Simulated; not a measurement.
³³S NMR of the central transition in Hg3S2F2

Cell: a COD entry, taken as it stands.

Space group I2_13 (No. 199); a = 8.1400 Å.

```
site  Wyckoff  site symmetry       x       y       z
  Hg      12b            2..  0.3280  0.0000  0.2500
   S       8a            .3.  0.2880  0.2880  0.2880
   F       8a            .3.  0.0400  0.0400  0.0400
```

One atom of each set is listed; the run and its k-mesh use a cell of 14 atoms with edges of 7.05, 7.05, 7.05 Å.

Computed with an electronic-structure code: DFT, PBE, plane waves and PAW, scalar-relativistic, 420 eV cutoff, Γ-centred 4×4×4 k-points, Fermi–Dirac smearing 0.02 eV.

³³S has I = 3/2 and Q = -69.40 mb (Pyykkö 2018); at 23.5 T its Larmor frequency is ν₀ = 76.9 MHz. Only the quadrupole interaction is simulated: positions count from each site's isotropic chemical shift, and shift anisotropy, dipolar and J coupling are left out.

**Question.** What does the ³³S spectrum (static powder) show for each site?

**Answer.** 

```tsv
site	first shell	C_Q (MHz)	η	P_Q (MHz)	δ_QIS (ppm)	breadth (kHz)
S	3 Hg at 2.39 Å	6.62	0.00	6.62	-185	74.2
```

δ_QIS = −(ν_Q²/30ν₀²)[I(I+1) − 3/4](1 + η²/3) × 10⁶ ppm with ν_Q = 3|C_Q|/[2I(2I−1)]; it falls as 1/B₀² in ppm, and the breadth as 1/B₀ in kHz.

An axis of threefold or higher order runs through S, so V_zz lies along it and η is zero.

The largest force is 0.6 eV/Å, so the atoms aren't at the calculated equilibrium and relaxing them would move these values. Without spin–orbit coupling the gradients at and beside Hg can be off by some per cent, at some sites by more.

Hardware: 1 thread of Arm Neoverse V1 (aarch64; 8 cores open to the job, memory cap 2.5 GiB, no GPU), a shared host with a load of 0.3 a core. Wall time 27 s, CPU time 27 s, peak memory 0.56 GiB.
